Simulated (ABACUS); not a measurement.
ScF3 under changes of volume

One of the cells (16.150 Å³/atom); the others are scaled copies at fixed shape and fractional positions:

```
Sc F
1.0
     4.01245    0.00000    0.00000
     0.00000    4.01245    0.00000
     0.00000    0.00000    4.01245
Sc F
1 3
Direct
  0.00000 0.00000 0.00000
  0.00000 0.00000 0.50000
  0.00000 0.50000 0.00000
  0.50000 0.00000 0.00000
```

| Item | Value |
| --- | --- |
| Program | ABACUS 3.10.1 |
| Functional | PBEsol |
| Potentials or basis | PseudoDojo NC SR 0.4.1 PBEsol standard |
| Cutoff | 1143 eV |
| Density cutoff | 4572 eV |
| Basis | plane waves |
| k mesh | 7 × 7 × 7 |
| Occupations | fermi-dirac, width 0.05 eV |
| Spin | no spin polarisation |

```tsv
volume (Å³/atom)	energy over the lowest point (meV/atom)	pressure (GPa)	gap on the mesh (eV)
15.181	21.93	7.3	6.66
15.504	9.87	4.7	6.56
15.827	2.73	2.4	6.45
16.150	0.00	0.3	6.35
16.473	?	?	?
16.796	6.01	-3.2	6.14
17.119	13.98	-4.7	6.04
```

Q: What does the run at 16.473 Å³/atom give?

A: Energy over the lowest point 1.23 meV/atom; pressure -1.5 GPa; gap on the mesh 6.24 eV.

Worked out: A Birch-Murnaghan fit of order 3 (a polynomial in V^(-2/3)) to the other rows has its minimum at 16.21 Å³/atom with B0 = V·E''(V) = 97 GPa and B' = 4.4. It gives 1.23 meV/atom at 16.473 Å³/atom, against the run's 1.23, and -dE/dV = -1.5 GPa, against -1.5. A straight line through the other rows of the gap, of slope -5.19 eV per unit of ln V, gives 6.24 eV, against the run's 6.24.

Energies are extrapolated to zero smearing.

Caveats: an odd mesh through Γ misses points on the zone boundary, where band edges often lie.

Time and hardware: 7 timed runs behind this (PBEsol equation of state; inputs of 4 atoms) took 8 to 8.8 s of wall time each (median 8.2 s), on 4 MPI ranks of Intel Xeon Platinum 8488C (Sapphire Rapids). Launch command: `OMP_NUM_THREADS=1 mpirun -np 4 abacus > log`. The hosts were shared with other jobs, which can slow a run.
